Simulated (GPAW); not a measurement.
MgZnO2:

```
Zn Mg O
1.0
     3.30570    0.00000    0.00000
    -1.65285    2.86282    0.00000
     0.00000    0.00000    5.20910
Zn Mg O
1 1 2
Direct
  0.66667 0.33333 0.00318
  0.33333 0.66667 0.49674
  0.66667 0.33333 0.38934
  0.33333 0.66667 0.88273
```

The cell comes from a database or a generator and needn't be the stable form of this composition.

- Program: GPAW 26.7.0
- Task: single point
- Functional: PBE
- Potentials or basis: GPAW PAW data sets (gpaw-data 1.2.1)
- Cutoff: 800 eV
- Basis: pw
- k mesh: 9 × 9 × 5
- Occupations: fermi-dirac, width 0.05 eV
- Spin: no spin polarisation

On this cell: pressure -0.6 GPa; largest force 0.033 eV/Å; band gap on the k mesh 1.72 eV, direct.

The same run follows on a disturbed copy (atoms moved at random, drawn with an rms of 0.05 Å):

```
Zn Mg O
1.0
     3.30570    0.00000    0.00000
    -1.65285    2.86282    0.00000
     0.00000    0.00000    5.20910
Zn Mg O
1 1 2
Direct
  0.65189 0.34128 0.00720
  0.31456 0.66566 0.48966
  0.65231 0.32018 0.38855
  0.32921 0.65413 0.88215
```

Problem. What does the disturbed cell give?

Solution. The energy moves by +12.7 meV/atom; pressure -0.1 GPa; largest force 0.698 eV/Å; band gap on the k mesh 1.66 eV, direct.

Forces in eV/Å, atoms in the order of the input:
```
Zn   0.504 -0.373 -0.307
Mg   0.317 -0.333  0.469
O   -0.258  0.334 -0.017
O   -0.563  0.372 -0.144
```

Stress tensor (GPa, compression positive):
```
 0.30 -0.63  1.43
-0.63  0.01 -1.15
 1.43 -1.15 -0.56
```

Run times: of two timed runs behind this (PBE single point; inputs of 4 atoms), the shorter took 1.8 min of wall time and the longer 5.9 min, on one thread of AMD EPYC 7R43 (Zen 3). The hosts were shared, so the times are rough.
